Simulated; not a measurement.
Computed with DFT PBE, scalar-relativistic, plane waves, PAW. Cutoff 420 eV, Γ-centred meshes of about 0.25 Å⁻¹ or finer for metals and 0.3 Å⁻¹ for insulators (2π included), Gaussian smearing. Collinear spin where magnetic atoms keep a moment. Cell and atoms relax within the symmetry of the start, first on a coarse mesh.

One candidate of a structure search for GdTaO4 was built on the sites of a database cell of HfZrO4 (Cmmm), with a guessed size and parallel starting moments:

```yaml
crystal:
  lattice:
    - [3.57788, -3.58543, 0.00000]
    - [3.57788, 3.58543, 0.00000]
    - [0.00000, 0.00000, 3.36393]
  atoms:
    - { symbol: Gd, position: [0.50000, 0.50000, 0.00000] }
    - { symbol: Ta, position: [0.00000, 0.00000, 0.50000] }
    - { symbol: O, position: [0.19715, 0.19715, 0.00000] }
    - { symbol: O, position: [0.30796, 0.69204, 0.50000] }
    - { symbol: O, position: [0.69204, 0.30796, 0.50000] }
    - { symbol: O, position: [0.80285, 0.80285, 0.00000] }
```

Task: What does it relax into?

Result: It goes from Cmmm at 14.4 Å³/atom to Cmmm at 13.9 Å³/atom, with ferromagnetic moments up to 6.8 μB. Conventional cell: a = 7.048 Å, b = 7.278 Å, c = 3.255 Å. Around Gd lie 6 O at 2.26–2.36 Å, 2 Gd at 3.26 Å, 4 O at 3.75 Å and 8 Ta at 3.88–3.99 Å; around Ta lie 6 O at 1.96–2.07 Å, 2 Ta at 3.26 Å, 4 O at 3.80 Å, 8 Gd at 3.88–3.99 Å and 4 O at 3.96 Å; O on a site of symmetry m2m is surrounded by 2 Ta at 2.07 Å and 1 Gd at 2.36 Å; around O on a site of symmetry 2mm lie 1 Ta at 1.96 Å and 2 Gd at 2.26 Å.

```xyz
6
Lattice="3.5239 -3.6389 0.0000 3.5239 3.6389 0.0000 0.0000 0.0000 3.2552" Properties=species:S:1:pos:R:3 pbc="T T T"
Gd    3.5239    0.0000    0.0000
Ta    0.0000    0.0000    1.6276
O     3.5239   -2.3649    0.0000
O     1.9575    0.0000    1.6276
O     5.0902    0.0000    1.6276
O     3.5239    2.3649    0.0000
```

Task: How far does this end lie above the lowest GdTaO4 cell of the search, and what is that cell?

Result: It lies 158 meV/atom above the lowest cell, into which a cell as deposited in COD also relaxes. Space group P2/c (No. 13), monoclinic, a = 5.197 Å, b = 5.583 Å, c = 5.387 Å, β = 96.7°. Gd has 6 O at 2.33–2.41 Å and 2 O at 2.60 Å; Ta is surrounded by 2 O at 1.88 Å, 2 O at 2.00 Å, 2 O at 2.22 Å, 2 O at 3.30 Å, 2 Ta at 3.42 Å, 4 Gd at 3.54–3.64 Å and 4 Gd at 3.98–3.99 Å; around O on its first site lie 1 Ta at 1.88 Å and 2 Gd at 2.33–2.41 Å; around O on its second site lie 1 Ta at 2.00 Å, 1 Ta at 2.22 Å, 1 Gd at 2.37 Å, 1 O at 2.47 Å and 1 Gd at 2.60 Å. Counting O atoms around Gd and Ta (those within 1.25 times the shortest such distance or 1.15 times the sum of covalent radii, 1.27 where that leaves under three; a plus sign parts nearer from farther groups), the guess's end has Gd 6, Ta 6 and the lowest cell has Gd 8, Ta 4+2. The lowest cell has 12.9 Å³/atom and a gap of 3.33 eV on its mesh, against a gap of 2.57 eV for the guess's end.

These runs have no spin–orbit coupling, which can matter for Ta. Kohn–Sham gaps at this level usually fall short of measured ones. The 4f shell of Gd is treated without a Hubbard U, which places its levels poorly. Another magnetic order may lie lower. The guess's end is held by its symmetry and can be a saddle point. Forms with larger cells weren't tried and may lie lower. Some structure types and database cells were kept out of the candidates from the start, so a known form may be missing.

Run times: 4 of the runs behind this (PBE cell relaxation; inputs of 6 to 12 atoms) took 33 s to 10 min of wall time each, on one thread of Intel Xeon at 2.7 GHz. Launch command: `dft run input.yaml --threads 1 --pin off --max-ram 2560MiB --backend cpu --events-out ev --progress --plain --runs-dir out`. The hosts were shared, so the times are rough. The program was a development build.
